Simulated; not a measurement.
NbRh:

```
Rh Nb
1.0
     2.84200    0.00000    0.00000
     0.00000    2.84200    0.00000
     0.00000    0.00000    3.80900
Rh Nb
1 1
Direct
  0.50000 0.50000 0.50000
  0.00000 0.00000 0.00000
```

```yaml
Program: an electronic-structure code
Task: relaxation of cell and atoms
Functional: PBEsol
Dispersion: D3(BJ)
Potentials_or_basis: built-in PAW
Cutoff: "420 eV (not typed: the program's choice for these potentials)"
k_mesh: 9 × 9 × 7
Occupations: fermi-dirac, width 0.05 eV
Spin: no spin polarisation
```

At the start: volume 15.38 Å³/atom.

Problem. How do energy, volume and symmetry change on relaxing?

Solution. It ends after 5 steps and the volume is 14.84 Å³/atom (-3.5 %); space group P4/mmm (No. 123, to 0.05 Å).

The path:
| step | energy change (eV) | largest force (eV/Å) | volume (Å³) |
| --- | --- | --- | --- |
| 1 | 0.0000 | 0.0000 | 30.77 |
| 2 | -0.0336 | 0.0000 | 29.80 |
| 3 | -0.0341 | 0.0000 | 29.69 |
| 4 | -0.0342 | 0.0000 | 29.68 |
| 5 | -0.0338 | 0.0000 | 29.68 |

Final structure:
```
Rh Nb
1.0
     2.79114    0.00000    0.00000
     0.00000    2.79114    0.00000
     0.00000    0.00000    3.80978
Rh Nb
1 1
Direct
  0.50000 0.50000 0.50000
  0.00000 0.00000 0.00000
```

Caveat: the plane-wave basis is chosen anew once the cell has moved, so the energies of steps on either side of that aren't comparable; pairwise dispersion overbinds metals, which lowers pressure and volume; the PAW data sets come from PBE, with cores solved anew for the run's functional, which leaves a small shift of forces and pressure.

Timing: the PBEsol+D3(BJ) cell relaxation behind this (2 atoms in its input) took 7.4 s of wall time on 2 threads of Arm Neoverse V1, with a peak memory of 0.33 GiB. Launch command: `dft run input.yaml --threads 2 --pin off --max-ram 5632MiB --backend cpu --events-out ev --progress --plain --runs-dir out`. The host was shared, so the time is rough. The program was a development build.
